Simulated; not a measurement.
## TePd under changes of volume

One of the cells (21.171 Å³/atom); the others are scaled copies at fixed shape and fractional positions:

```
Te Pd
1.0
     4.15210    0.00000    0.00000
    -2.07605    3.59582    0.00000
     0.00000    0.00000    5.67190
Te Pd
2 2
Cartesian
  2.0761 1.1986 4.2539
  0.0000 2.3972 1.4180
  0.0000 0.0000 2.8359
  0.0000 0.0000 0.0000
```

```yaml
Program: an electronic-structure code
Functional: LDA
Potentials_or_basis: built-in PAW
Cutoff: "420 eV (not typed: the program's choice for these potentials)"
k_mesh: 7 × 7 × 5
Occupations: fermi-dirac, width 0.05 eV
Spin: no spin polarisation
```

```csv
volume (Å³/atom),energy over the lowest point (meV/atom),pressure (GPa)
19.900,8.13,4.4
20.324,0.40,1.5
20.747,0.00,-1.1
21.171,6.09,-3.4
21.594,17.90,-5.4
22.018,?,?
22.441,56.01,-8.8
```

Q: What does the run at 22.018 Å³/atom give?

A: Energy over the lowest point 34.74 meV/atom; pressure -7.2 GPa.

Worked out: A Birch-Murnaghan fit of order 3 (a polynomial in V^(-2/3)) to the other rows has its minimum at 20.56 Å³/atom with B0 = V·E''(V) = 126 GPa and B' = 5.1 at fixed shape and positions, which overstates the stiffness. It gives 34.75 meV/atom at 22.018 Å³/atom, against the run's 34.74, and -dE/dV = -7.2 GPa, against -7.2.

Energies are extrapolated to zero smearing.

Caveats: the PAW data sets come from PBE, with cores solved anew for the run's functional, which leaves a small shift of forces and pressure.

Timing: 7 timed runs behind this (LDA single point; inputs of 4 atoms) took 2.1 to 3.3 s of wall time each (median 3 s), on 2 threads of AMD EPYC 7R43 (Zen 3). Launch command: `dft run input.yaml --threads 2 --pin off --max-ram 5632MiB --backend cpu --events-out ev --progress --plain --runs-dir out`. The hosts were shared with other jobs. The program was a development build.
